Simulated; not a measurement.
**Ga: the effect of functional**

The system is Ga.

```xyz
1
Lattice="-1.3844 1.3844 2.3112 1.3844 -1.3844 2.3112 1.3844 1.3844 -2.3112" Properties=species:S:1:pos:R:3 pbc="T T T"
Ga    0.0000    0.0000    0.0000
```

This isn't the form of Ga at room conditions, which is orthorhombic.

Alike in all runs:

| Item | Value |
| --- | --- |
| Program | unnamed code |
| Task | band structure |
| Potentials or basis | all-electron LAPW, scalar-relativistic |
| Cutoff | 238 eV (chosen from the basis error) |
| Basis error allowed | 0.001 eV/atom |
| k mesh | 13 × 13 × 13 |
| Occupations | fermi-dirac, width 0.05 eV |
| Spin | no spin polarisation |

Q: One run gave: pressure -2.4 GPa. Which functional did it use?
A. LDA
B. r2SCAN
C. PBEsol

A: A.

| functional | pressure (GPa) |
| --- | --- |
| PBEsol | -0.3 |
| LDA | -2.4 |
| r2SCAN | 0.2 |

Timing: 3 timed runs behind this took 12 to 18 s of wall time each, on one thread of AMD EPYC 7R43 (Zen 3). The hosts were shared, and the program was a development build.
